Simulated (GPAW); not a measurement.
The system is Au.

```xyz
2
Lattice="1.4113 -2.5559 0.0000 1.4113 2.5559 0.0000 0.0000 0.0000 4.8932" Properties=species:S:1:pos:R:3 pbc="T T T"
Au    1.4113    0.8451    1.2233
Au    1.4113   -0.8451    3.6699
```

This isn't the form of Au at room conditions, which is fcc.

```yaml
Program: GPAW 26.7.0
Task: relaxation of cell and atoms
Functional: PBEsol
Dispersion: D3(BJ)
Potentials_or_basis: PAW data sets generated in the run's folder for this functional
Cutoff: 600 eV
Basis: pw
k_mesh: 8 × 8 × 4
Occupations: fermi-dirac, width 0.05 eV
Spin: no spin polarisation
```

At the start: pressure -8.0 GPa; volume 17.65 Å³/atom.

Question: Where does the relaxation end?

Answer: Over 15 steps the energy falls by 29.9 meV/atom and the volume is 16.79 Å³/atom (-4.9 %); space group Cmcm (No. 63, to 0.05 Å).

The path:
```
step  energy change (eV)  largest force (eV/Å)  pressure (GPa)  volume (Å³)
   1              0.0000                0.0017           -8.01        35.30
   2             -0.0280                0.0028           -5.15        34.64
   3             -0.0465                0.0219            0.77        33.50
   4             -0.0478                0.0219            0.30        33.57
   5             -0.0534                0.0403           -1.05        33.78
   6             -0.0554                0.0623           -0.87        33.74
   7             -0.0562                0.0742           -0.19        33.61
   8             -0.0566                0.0750            0.17        33.54
   9             -0.0573                0.0701            0.65        33.46
  10             -0.0583                0.0503            1.03        33.39
  11             -0.0592                0.0226            0.85        33.42
  12             -0.0597                0.0055            0.24        33.53
  13             -0.0597                0.0043           -0.03        33.57
  14             -0.0598                0.0041           -0.08        33.58
  15             -0.0598                0.0023           -0.09        33.58
```

Final structure:
```
CELL_PARAMETERS angstrom
1.38524 -2.58334 0.00000
1.38524 2.58334 0.00000
0.00000 0.00000 4.69120
ATOMIC_POSITIONS crystal
Au 0.34258 0.65742 0.25000
Au 0.65742 0.34258 0.75000
```

Caveat: with this Au data set, volumes or pressures lay over 1.5 % or 2 GPa off other programs in two to four cells of ten; the real-space grid changes only in steps as the cell moves; pairwise dispersion overbinds metals, which lowers pressure and volume.

The PBEsol+D3(BJ) cell relaxation behind this (2 atoms in its input) took 4.5 min on one thread of Intel Xeon 6975P-C (Granite Rapids). The host was shared with other jobs, which can slow a run.
